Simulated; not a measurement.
From the elastic tensor of YHg at 15 GPa (stress–strain coefficients) to moduli and sound speeds

The calculation used an electronic-structure code, DFT PBEsol, scalar-relativistic, plane waves, PAW. Settings: 420 eV plane-wave cutoff, Γ-centred 12×12×12 mesh, Fermi-Dirac smearing of 0.15 eV. No spin polarisation.

The structure is cubic, space group Pm-3m (No. 221). The conventional cell has a = 3.490 Å, b = 3.490 Å, c = 3.490 Å, α = 90.00°, β = 90.00°, γ = 90.00°. Around Y (site symmetry m-3m) lie 8 Hg at 3.02 Å. Around Hg (site symmetry m-3m) lie 8 Y at 3.02 Å.

In a metal, frequencies and elastic constants depend on the k mesh and the smearing, soft modes and shear constants most. Spin–orbit coupling is left out, which can shift energies with elements as heavy as these. Other phases may be more stable at this pressure.

Relaxed-ion constants (GPa, on the Cartesian axes of the calculation):
```
156.5 124.3 124.3   0.0   0.0   0.0
124.3 156.5 124.3   0.0   0.0   0.0
124.3 124.3 156.5   0.0   0.0   0.0
  0.0   0.0   0.0  61.7   0.0   0.0
  0.0   0.0   0.0   0.0  61.7   0.0
  0.0   0.0   0.0   0.0   0.0  61.7
```

Density 11.307 g/cm³; 2 atoms in 42.51 Å³.

The values that follow are for a polycrystal of randomly turned grains, by Hill's mean where one number stands. In a crystal this anisotropic the Voigt and Reuss bounds lie far apart, so Hill's mean and the sound speeds and Debye temperature from it are rough.

With S = C⁻¹: B_V = (C11+C22+C33+2(C12+C13+C23))/9, G_V = (C11+C22+C33−C12−C13−C23+3(C44+C55+C66))/15, 1/B_R = S11+S22+S33+2(S12+S13+S23), 15/G_R = 4(S11+S22+S33−S12−S13−S23)+3(S44+S55+S66); Hill is their mean. Then v_l = √((B+4G/3)/ρ), v_t = √(G/ρ), v_m = [(2/v_t³+1/v_l³)/3]^(−1/3) and Θ = (ħ/k_B)·v_m·(6π²n/V)^(1/3) for n atoms in the volume V; E = 9BG/(3B+G), ν = (3B−2G)/(2(3B+G)) and A^U = 5G_V/G_R + B_V/B_R − 6.

```
Bulk modulus, Voigt / Reuss / Hill          : 135.1 / 135.1 / 135.1 GPa
Shear modulus, Voigt / Reuss / Hill         : 43.4 / 28.9 / 36.2 GPa
Young's modulus                             : 100 GPa
Poisson ratio                               : 0.377
Pugh ratio B/G                              : 3.74
Universal anisotropy index                  : 2.52
Longitudinal and transverse sound speeds    : 4026 and 1788 m/s
Debye temperature from the mean sound speed : 217 K
```

Cost: 1 run of about 1.5 core-minutes, on Arm Neoverse V1 (shared hosts).